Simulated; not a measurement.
The system is ScSi.

```xyz
4
Lattice="1.9970 -4.9535 0.0000 1.9970 4.9535 0.0000 0.0000 0.0000 3.6674" Properties=species:S:1:pos:R:3 pbc="T T T"
Sc    1.9970   -3.5744    0.9169
Sc    1.9970    3.5744    2.7506
Si    1.9970   -0.7981    0.9169
Si    1.9970    0.7981    2.7506
```

The cell is a database's computed one.

Base run:

| Item | Value |
| --- | --- |
| Program | unnamed code |
| Functional | PBEsol |
| Potentials or basis | all-electron LAPW, scalar-relativistic |
| Cutoff | 177 eV (chosen from the basis error) |
| Basis error allowed | 0.002 eV/atom |
| k mesh | 7 × 7 × 7 |
| Occupations | fermi-dirac, width 0.05 eV |
| Spin | no spin polarisation |

Its results: pressure -2.8 GPa; largest force 0.074 eV/Å.

**Question.** The run is repeated on the same cell with these changes: functional from PBEsol to r2SCAN. What comes out?

**Answer.** Pressure -0.3 GPa; largest force 0.036 eV/Å.

Time and hardware: of two timed runs behind this (inputs of 4 atoms), the shorter took 30 s of wall time and the longer 37 s, on 2 threads of Intel Xeon at 2.5 GHz (Skylake/Cascade Lake). The hosts were shared with other jobs. The program was a development build.
